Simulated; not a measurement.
The system is TaC.

```
Ta C
1.0
     0.00000    2.22300    2.22300
     2.22300    0.00000    2.22300
     2.22300    2.22300    0.00000
Ta C
1 1
Direct
  0.00000 0.00000 0.00000
  0.50000 0.50000 0.50000
```

```yaml
Program: an electronic-structure code
Task: relaxation of cell and atoms
Functional: RPBE
Dispersion: D3(BJ)
Potentials_or_basis: built-in PAW
Cutoff: "420 eV (not typed: the program's choice for these potentials)"
k_mesh: 10 × 10 × 10
Occupations: fermi-dirac, width 0.05 eV
Spin: no spin polarisation
```

At the start: volume 10.99 Å³/atom.

Q: Where does the relaxation end?

A: It ends after 7 steps and the volume is 10.03 Å³/atom (-8.7 %); space group Fm-3m (No. 225, to 0.05 Å).

Step by step:
```csv
step,energy change (eV),largest force (eV/Å),volume (Å³)
1,0.0000,0.0000,21.97
2,-0.1020,0.0000,18.86
3,-0.2078,0.0000,20.25
4,-0.2101,0.0000,20.08
5,-0.2076,0.0000,20.08
6,-0.2076,0.0000,20.07
7,-0.2076,0.0000,20.07
```

Final structure:
```cif
data_structure
_symmetry_space_group_name_H-M 'P 1'
_symmetry_Int_Tables_number 1
_cell_length_a 3.0503
_cell_length_b 3.0503
_cell_length_c 3.0503
_cell_angle_alpha 60.000
_cell_angle_beta 60.000
_cell_angle_gamma 60.000
_cell_volume 20.07
loop_
_atom_site_label
_atom_site_type_symbol
_atom_site_fract_x
_atom_site_fract_y
_atom_site_fract_z
_atom_site_occupancy
Ta1 Ta 0.00000 0.00000 0.00000 1
C1 C 0.50000 0.50000 0.50000 1
```

Caveat: the plane-wave basis is chosen anew once the cell has moved, so the energies of steps on either side of that aren't comparable; the pressure holds a Pulay correction of +0.3 GPa for the finite cutoff; the PAW data sets come from PBE, with cores solved anew for the run's functional, which leaves a small shift of forces and pressure.

Time and hardware: the RPBE+D3(BJ) cell relaxation behind this (2 atoms in its input) took 4.2 s (wall time) on 2 threads of Intel Xeon Platinum 8259CL (Skylake/Cascade Lake), with a peak memory of 0.37 GiB. Launch command: `dft run input.yaml --threads 2 --pin off --max-ram 5632MiB --backend cpu --events-out ev --progress --plain --runs-dir out`. The host was shared, so the time is rough. The program was a development build.
